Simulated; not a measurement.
All numbers below come from an electronic-structure code, DFT PBE, scalar-relativistic, plane waves, PAW. Settings: cutoff 420 eV, Γ-centred meshes spaced at most about 0.3 Å⁻¹, and about 0.25 Å⁻¹ or finer for metals (2π included), Gaussian smearing. No spin polarisation.

Each guess is relaxed in cell and atoms at zero pressure, on a coarse mesh first where it starts far from rest and then on a converged one. The steps can't lower the symmetry of the start, but it can rise. Energies are static (0 K, no zero-point motion).

This guess for LaHg isn't its lowest structure:

```cif
data_structure
_symmetry_space_group_name_H-M 'Fm-3m'
_symmetry_Int_Tables_number 225
_cell_length_a 6.1077
_cell_length_b 6.1077
_cell_length_c 6.1077
_cell_angle_alpha 90.000
_cell_angle_beta 90.000
_cell_angle_gamma 90.000
_cell_volume 227.85
loop_
_atom_site_label
_atom_site_type_symbol
_atom_site_symmetry_multiplicity
_atom_site_Wyckoff_symbol
_atom_site_fract_x
_atom_site_fract_y
_atom_site_fract_z
_atom_site_occupancy
La1 La 4 b 0.50000 0.00000 0.00000 1
Hg1 Hg 4 a 0.00000 0.00000 0.00000 1
```

Problem. Where does the relaxation end?

Solution. Fm-3m at 28.5 Å³/atom → Fm-3m (rock salt type) at 34.6 Å³/atom. Conventional cell: a = 6.517 Å. La is surrounded by 6 Hg at 3.26 Å; Hg has 6 La at 3.26 Å.

```xyz
2
Lattice="0.0000 3.2586 3.2586 3.2586 0.0000 3.2586 3.2586 3.2586 0.0000" Properties=species:S:1:pos:R:3 pbc="T T T"
La    0.0000    0.0000    0.0000
Hg    3.2586    3.2586    3.2586
```

Problem. Compare it with the lowest LaHg structure at this level.

Solution. It lies 254 meV/atom above the lowest of the 4 forms computed, a structure that the Crystallography Open Database (COD) lists, of the caesium chloride type. Space group Pm-3m (No. 221), cubic, a = 3.915 Å. La is surrounded by 8 Hg at 3.39 Å and 6 La at 3.91 Å; around Hg lie 8 La at 3.39 Å and 6 Hg at 3.91 Å. That form has 30.0 Å³/atom and no gap on its mesh, nor has the guess's end. Counting all near atoms (those within 1.25 times the shortest distance at each site; a plus sign parts nearer from farther groups), the guess's end has La 6, Hg 6 and the lowest form has La 8+6, Hg 8+6.

Spin–orbit coupling, which can matter for Hg, is left out. Some types were kept out of the candidates beforehand, so the set may lack a known form.
